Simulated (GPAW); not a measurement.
Runs of GPAW 26.7.0 on As. Symmetry: R-3m, No. 166, trigonal system. The conventional cell has a = 3.762 Å, b = 3.762 Å, c = 10.542 Å, α = 90.00°, β = 90.00°, γ = 120.00°. As (site symmetry 3m) has 3 As at 2.51 Å as nearest neighbours. 

| task | level | potentials or basis | cell | cutoff (eV) | maxiter | optimizer | fmax | max steps | target pressure | gap on the mesh (eV) | pressure (GPa) | largest force (eV/Å) |
| --- | --- | --- | --- | --- | --- | --- | --- | --- | --- | --- | --- | --- |
| relaxation of cell and atoms | PBEsol | PAW data sets generated in the run's folder for this functional, pw | relaxed to 5 GPa | 600 | 150 | BFGS | 0.02 eV/Å | 60 | 5 GPa | 0.26 | 5.0 | - |
| single point | PBE | GPAW PAW data sets (gpaw-data 1.2.1), pw | as given | 450 | 120 | - | - | - | - | none | 3.8 | 0.44 |
| relaxation of cell and atoms | PBEsol | PAW data sets generated in the run's folder for this functional, pw | relaxed to 20 GPa | 600 | 150 | BFGS | 0.02 eV/Å | 60 | 20 GPa | none | 20.2 | - |
| relaxation of cell and atoms | PBEsol | PAW data sets generated in the run's folder for this functional, pw | relaxed to 10 GPa | 600 | 150 | BFGS | 0.02 eV/Å | 60 | 10 GPa | none | 10.0 | - |
| relaxation of cell and atoms | PBEsol | PAW data sets generated in the run's folder for this functional, pw | relaxed | 600 | 150 | BFGS | 0.02 eV/Å | 60 | - | (a) | 0.0 | 0.01 |

Alike in all rows: no spin polarisation; k mesh 7 × 7 × 7; smearing fermi-dirac 0.05 eV.

**Question.** Estimate the missing entries.

**Answer.** (a) 0.34.

Caveats: the real-space grid changes only in steps as the cell moves (some runs); an odd mesh through Γ misses points on the zone boundary, where band edges often lie (some runs); the cutoff is short for stress and forces, so pressures can be off by a GPa or more (some runs).

A k mesh can miss the band edges, and the runs leave out spin-orbit coupling on As.

A gap of «none» marks a metal or a gap under the smearing width.

Wall time of the runs with 2 atoms in the input: PBE single point, 9.7 s on one thread of Arm Neoverse V2; PBEsol cell relaxation (4 runs), 2.1 to 3.3 min each on one thread of Arm Neoverse V1. The times give a sense of scale, and aren't a controlled comparison. The hosts were shared, so the times are rough.
